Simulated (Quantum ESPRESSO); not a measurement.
**TiAu under changes of volume**

One of the cells (17.588 Å³/atom); the others are scaled copies at fixed shape and fractional positions:

```xyz
2
Lattice="2.9865 0.0000 0.0000 -1.4932 2.5864 0.0000 0.0000 0.0000 4.5540" Properties=species:S:1:pos:R:3 pbc="T T T"
Au    0.0000    1.7242    2.2770
Ti    0.0000    0.0000    0.0000
```

Measurements of this composition are mostly on another form, of space group No. 51.

- Program: Quantum ESPRESSO 7.5
- Functional: r2SCAN
- Potentials or basis: SG15 PBE 1.2
- Cutoff: 952 eV
- Density cutoff: 3810 eV
- k mesh: 6 × 6 × 4
- Occupations: fermi-dirac, width 0.05 eV
- Spin: no spin polarisation

| volume (Å³/atom) | energy over the lowest point (meV/atom) | pressure (GPa) |
| --- | --- | --- |
| 16.533 | 7.71 | 5.1 |
| 16.884 | 0.36 | 1.7 |
| 17.236 | 0.00 | -1.3 |
| 17.588 | 5.84 | -4.0 |
| 17.940 | 17.18 | -6.3 |
| 18.291 | 33.38 | -8.4 |
| 18.643 | ? | ? |

Question: What does the run at 18.643 Å³/atom give?

Answer: Energy over the lowest point 53.90 meV/atom; pressure -10.3 GPa.

Worked out: A Birch-Murnaghan fit of order 3 (a polynomial in V^(-2/3)) to the other rows has its minimum at 17.08 Å³/atom with B0 = V·E''(V) = 145 GPa and B' = 4.8 at fixed shape and positions, which overstates the stiffness. It gives 53.95 meV/atom at 18.643 Å³/atom, against the run's 53.90, and -dE/dV = -10.3 GPa, against -10.3.

Energies are extrapolated to zero smearing.

Caveats: all runs use coarse meshes; the potentials were made for another functional, which shifts forces and pressure.

Timing: 7 timed runs behind this (r2SCAN single point; inputs of 2 atoms) took 95 s to 1.9 min of wall time each (median 1.8 min), on 2 MPI ranks of Arm Neoverse V2. Launch command: `OMP_NUM_THREADS=1 mpirun -n 2 pw.x -nk 2 -in pw.in > pw.out`. The hosts were shared with other jobs, which can slow a run.
